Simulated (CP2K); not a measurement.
The system is HfRu.

```xyz
2
Lattice="3.2330 0.0000 0.0000 0.0000 3.2330 0.0000 0.0000 0.0000 3.2330" Properties=species:S:1:pos:R:3 pbc="T T T"
Hf    0.0000    0.0000    0.0000
Ru    1.6165    1.6165    1.6165
```

Base run:

```yaml
Program: CP2K 2026.2
Functional: PW91
Potentials_or_basis: POTENTIAL_UZH Hf GTH-PBE-q12, Ru GTH-PBE-q16; TZVP-MOLOPT-PBE-GTH basis
Density_cutoff: 9184 eV
k_mesh: 8 × 8 × 8
Occupations: fermi-dirac, width 0.05 eV
Spin: no spin polarisation
```

Its results: band gap on the k mesh none (metal or under the smearing width); pressure 2.0 GPa.

The run is repeated on the same cell with these changes: functional from PW91 to PBEsol. What comes out?

Band gap on the k mesh none (metal or under the smearing width); pressure -4.2 GPa.

PBEsol binds more tightly than PW91, so the same cell stands under less pressure.

Caveats: the potentials were made for another functional, which shifts forces and pressure; the basis of atomic orbitals isn't converged, which shifts pressures, moduli and gaps; spin-orbit coupling is left out, which moves the levels of the heavy elements (some runs).

Wall-clock times with 2 atoms in the input: PBEsol band structure, 45 s; PW91 single point, 48 s. They ran on one thread of Intel Xeon 6975P-C (Granite Rapids). Launch command of the longer: `OMP_NUM_THREADS=1 cp2k.psmp -i hfru_scf.inp -o hfru_scf.out`. Each time covers all that its run computed. The hosts were shared with other jobs.
